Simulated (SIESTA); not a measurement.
SiO2:

```
Si O
1.0
     4.23317    0.00000    0.00000
     0.00000    4.23317    0.00000
     0.00000    0.00000    2.69349
Si O
2 4
Direct
  0.00000 0.00000 0.00000
  0.50000 0.50000 0.50000
  0.80684 0.19316 0.50000
  0.30684 0.30684 0.00000
  0.19316 0.80684 0.50000
  0.69316 0.69316 0.00000
```

The cell comes from a database or a generator and needn't be the stable form of this composition.

Base run:

- Program: SIESTA 5.4.2
- Functional: BLYP
- Potentials or basis: PseudoDojo 0.4 standard (PBE files)
- Basis: DZP (energy shift 0.003 Ry)
- Grid cutoff: 800 Ry
- Energy shift: 0.003 Ry
- k mesh: 6 × 6 × 10
- Occupations: fermi-dirac, width 0.05 eV
- Spin: no spin polarisation

Its results: band gap on the k mesh 5.17 eV, direct; pressure 9.8 GPa; largest force 0.062 eV/Å.

Q: After a change of settings the same cell gave: band gap on the k mesh 4.98 eV, direct; pressure -1.1 GPa; largest force 0.084 eV/Å. Which change was it?
A. functional from BLYP to PBEsol; potentials or basis from PseudoDojo 0.4 standard (PBE files) to PseudoDojo 0.4 standard (PBEsol files)
B. functional from BLYP to PBE
C. functional from BLYP to vdW-DF-cx
D. functional from BLYP to LDA; potentials or basis from PseudoDojo 0.4 standard (PBE files) to PseudoDojo 0.4 standard (LDA files)

A: C.

Caveats: the potentials were made for another functional, which shifts forces and pressure; the basis of atomic orbitals isn't converged, which shifts pressures, moduli and gaps.

Not every run made on this cell is shown here.

Cost: 6 timed runs behind this (inputs of 6 atoms) took 2.4 to 6.3 min of wall time each (median 3.9 min), on one thread of various AMD EPYC, Arm Neoverse and Intel Xeon processors. For example: PBEsol band structure, 2.4 min; PBE band structure, 2.5 min; BLYP band structure, 3.6 min; vdW-DF-cx band structure, 5.5 min; LDA band structure, 6.3 min. This isn't a like-for-like benchmark. The hosts were shared with other jobs, which can slow a run.
